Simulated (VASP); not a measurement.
Wanted: the native input for a VASP 6.6.1 run.

* Task: single point
* Functional: PBEsol
* Potentials or basis: VASP PAW PBE potentials, release 64 (Si, Ru_pv)
* Cutoff: 520 eV
* k mesh: 2 × 2 × 2, shifted
* Occupations: gaussian, width 0.1 eV
* Spin: no spin polarisation
* Dipole correction: no
* Further INCAR settings: LREAL = Auto; ALGO = Fast; EDIFF = 1e-06; NBANDS = 86; ISYM = 0

The structure of SiRu lies in POSCAR:

```
SiRu
1.0
    0.0000000000      0.0000000000     -5.8322481400
    0.0000000000     -5.8322481400      0.0000000000
   -5.8322481400      0.0000000000      0.0000000000
Si Ru
8 8
Direct
    0.2500000000      0.2500000000      0.2500000000
    0.7500000000      0.2500000000      0.2500000000
    0.2500000000      0.7500000000      0.2500000000
    0.7500000000      0.7500000000      0.2500000000
    0.2500000000      0.2500000000      0.7500000000
    0.7500000000      0.2500000000      0.7500000000
    0.2500000000      0.7500000000      0.7500000000
    0.7500000000      0.7500000000      0.7500000000
    0.5000000000      0.5000000000      0.5000000000
    0.0000000000      0.5000000000      0.5000000000
    0.5000000000      0.0000000000      0.5000000000
    0.0000000000      0.0000000000      0.5000000000
    0.5000000000      0.5000000000      0.0000000000
    0.0000000000      0.5000000000      0.0000000000
    0.5000000000      0.0000000000      0.0000000000
    0.0000000000      0.0000000000      0.0000000000
```

The cell comes from a database or a generator and needn't be the stable form of this composition.

The cell isn't the ideal one: the relaxed cell repeated 8 times, on the trajectory's mesh.

These files were run (other wordings do the same):

INCAR

```
SYSTEM = SiRu
ALGO = Fast
EDIFF = 1E-6
ENCUT = 520
GGA = PS
ISIF = 2
ISMEAR = 0
ISYM = 0
LASPH = .True.
LCHARG = .False.
LREAL = Auto
LWAVE = .False.
NBANDS = 86
NELM = 100
PREC = Accurate
SIGMA = 0.1
```

KPOINTS

```
Automatic mesh
0
Gamma
  2 2 2
  0.5 0.5 0.5
```

Potentials or basis: VASP PAW PBE potentials, release 64 (Si, Ru_pv).

Launch:

```console
$ cat potpaw_PBE.64/Si/POTCAR potpaw_PBE.64/Ru_pv/POTCAR > POTCAR
$ mpirun -np 1 vasp_std > vasp.out
```

It gave:

```yaml
Pressure: -2.2 GPa
Band_gap_on_the_k_mesh: 0.39 eV
```

Caveat: the PAW data sets were made with another functional, which shifts forces and pressure a little.

It took 88 s on 1 thread of Intel(R) Xeon(R) 6975P-C (Granite Rapids), with other jobs on the host, peak memory 0.34 GiB.
